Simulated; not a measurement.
CoCl2 (R-3m)

All numbers are calculated (PBE+U, U = 4.0 eV, J = 0.5 eV (Liechtenstein form) on Co d, fully localised double counting, collinear spin, scalar-relativistic, 420 eV, PAW set soft_2, 6×6×6 mesh, Gaussian smearing of 0.05 eV) with a plane-wave PAW code.

```yaml
crystal:
  lattice:
    - [1.77200, -1.02306, 11.62000]
    - [-1.77200, -1.02306, 11.62000]
    - [0.00000, -4.09226, 11.62000]
  atoms:
    - { symbol: Co, position: [0.00000, 0.00000, 0.00000] }
    - { symbol: Cl, position: [0.25000, 0.25000, 0.87500] }
    - { symbol: Cl, position: [0.75000, 0.75000, 0.62500] }
    - { symbol: Co, position: [0.00000, 0.00000, 0.50000] }
    - { symbol: Cl, position: [0.25000, 0.25000, 0.37500] }
    - { symbol: Cl, position: [0.75000, 0.75000, 0.12500] }
```

The structure is that of a cell as deposited in COD, unrelaxed. The cell shown is twice the primitive one, so that more magnetic patterns fit.

Cell and atoms stay fixed. Atoms count from 1 in the text and from 0 in parts of the program's output.

Two runs on this cell converged from different starts. The ends of their outputs, energies left out (λ are the eigenvalues of a shell's occupation matrix):

Run A:

```
Magnetization: 2.0000 μB (32.0000 up, 30.0000 down)
Absolute magnetization: 4.7859 μB (∫|ρ↑−ρ↓|, with the PAW one-centre terms)
Per-site moments (μB) at R_I (Å): [(2.66911, 1.03507), (0.16125, 1.03507), (0.10775, 1.03507), (-1.33414, 1.03507), (0.10775, 1.03507), (0.16125, 1.03507)]
--- Magnetisation constraints (ε_frz = 1.0e-4 eV) ---
  site  kind      target   achieved (μB)  |Δ|max (μB)  g (eV/μB)  λ_eff  esc  ok  flags
  0     per_site  +2.6700  +2.6691        8.88e-4       0.00e0    0.000  0    —   released
  3     per_site  -1.0700  -1.3341        2.64e-1       0.00e0    0.000  0    —   released
Entropy (-TS):   -0.005208 eV (-0.868 meV/atom)
Fermi energy:    4.791070 eV
--- Forces (eV/Å), atoms counted from 1 ---
  atom   1  Co     0.00000000     0.00000000     0.00000000
  atom   2  Cl     0.00000000     0.00000000     1.21291194
  atom   3  Cl     0.00000000     0.00000000    -0.78648853
  atom   4  Co     0.00000000     0.00000000     0.00000000
  atom   5  Cl     0.00000000     0.00000000     0.78648853
  atom   6  Cl     0.00000000     0.00000000    -1.21291194
--- Stress (GPa, compression-positive) ---
       -2.236749       0.000000       0.000000
        0.000000      -2.236749       0.000000
        0.000000       0.000000      -4.388204
  P = ⅓ Tr σ = -2.9539 GPa (-29.539 kbar)
--- Löwdin populations: 6 sites ---
  site symbol       q [e]    m [muB]
     0     Co     15.8669     2.7009
     1     Cl      7.3282     0.1975
     2     Cl      7.4806     0.1492
     3     Co     16.1990    -1.3918
     4     Cl      7.4806     0.1492
     5     Cl      7.3282     0.1975
--- Occupation matrices: 2 shells (run DFT+U table (all-electron-ortho-atomic); ε = 8.21e-3) ---
  Co0 d_3D up     Tr n = 4.9915  λ = 0.998 0.998 0.998 0.998 0.999
  Co0 d_3D dn     Tr n = 2.2964  λ = 0.030 0.139 0.139 0.995 0.995
  Co3 d_3D up     Tr n = 3.1510  λ = 0.088 0.088 0.992 0.992 0.992
  Co3 d_3D dn     Tr n = 4.5270  λ = 0.784 0.784 0.986 0.987 0.987
```

Run B:

```
Magnetization: 0.0000 μB (31.0000 up, 31.0000 down)
Absolute magnetization: 6.0110 μB (∫|ρ↑−ρ↓|, with the PAW one-centre terms)
Per-site moments (μB) at R_I (Å): [(2.66833, 1.03507), (-0.10322, 1.03507), (0.10322, 1.03507), (-2.66833, 1.03507), (0.10322, 1.03507), (-0.10322, 1.03507)]
Fermi energy:    5.618651 eV
--- Forces (eV/Å), atoms counted from 1 ---
  atom   1  Co     0.00000000     0.00000000     0.00000000
  atom   2  Cl     0.00000000     0.00000000     0.79898728
  atom   3  Cl     0.00000000     0.00000000    -0.79898728
  atom   4  Co     0.00000000     0.00000000     0.00000000
  atom   5  Cl     0.00000000     0.00000000     0.79898728
  atom   6  Cl     0.00000000     0.00000000    -0.79898728
--- Stress (GPa, compression-positive) ---
        0.314980       0.000000       0.000000
        0.000000       0.314980       0.000000
        0.000000       0.000000      -2.775941
  P = ⅓ Tr σ = -0.7153 GPa (-7.153 kbar)
--- Löwdin populations: 6 sites ---
  site symbol       q [e]    m [muB]
     0     Co     15.8668     2.7004
     1     Cl      7.4829    -0.1451
     2     Cl      7.4829     0.1451
     3     Co     15.8668    -2.7004
     4     Cl      7.4829     0.1451
     5     Cl      7.4829    -0.1451
--- Occupation matrices: 2 shells (run DFT+U table (all-electron-ortho-atomic); ε = 1.78e-3) ---
  Co0 d_3D up     Tr n = 4.9914  λ = 0.998 0.998 0.998 0.998 0.999
  Co0 d_3D dn     Tr n = 2.2968  λ = 0.030 0.139 0.139 0.995 0.995
  Co3 d_3D up     Tr n = 2.2968  λ = 0.030 0.139 0.139 0.995 0.995
  Co3 d_3D dn     Tr n = 4.9914  λ = 0.998 0.998 0.998 0.998 0.999
```

Problem. Which run lies higher in energy, by how much, and why?

Solution. Run A, by 219.8 meV/atom. Run A has no gap on the mesh (a metal), yet a whole-number cell moment of 2 μB, as a half-metal would have; run B has 7 d electrons in filled orbitals, 3 of them unpaired, the high-spin filling, a gap of 2.68 eV. Flag on run A: possible saddle point. The shells hold 7.29, 7.68 electrons in run A and 7.29 in run B. The Hubbard term of the energy is 0.62 eV per cell in run B and 1.17 eV in run A. Of the difference of 1.32 eV per cell, the Hubbard term gives 0.55 eV and all other terms 0.77 eV. The other terms are taken on each state's own density, so they aren't the result of a run without U.

In the lower state the fixed cell carries forces up to 0.80 eV/Å; relaxing would change energies and could change the order of close states.

Run A started from: ferrimagnetic site moments held at Co1 2.67; Co4 -1.07 μB at first, then free, moments Co1 2.67; Co4 -1.07 μB. Run B started from: antiferromagnetic start, free, moments Co1 3.00; Co4 -3.00 μB, occupations held for 8 iterations. At this level the cell was started in 16 ways, of which 1 didn't converge. Run B holds the lowest state found for this cell, which doesn't make it the ground state. For metallic states the mesh is coarse, so energy differences carry some meV/atom. U is one value of a scan, not fitted to this compound, so the states needn't resemble the real material's. A gap on the mesh alone may shrink between mesh points.

Time and hardware: 15 timed runs behind this (inputs of 6 atoms) needed 4.3 to 57 s of wall time each (median 12 s), on 4 threads of Arm Neoverse V1. Launch command: `dft run input.yaml --threads 4 --pin off --max-ram 6144MiB --backend cpu --events-out ev --progress --plain --runs-dir out`. The hosts were shared with other jobs. The program was a development build.
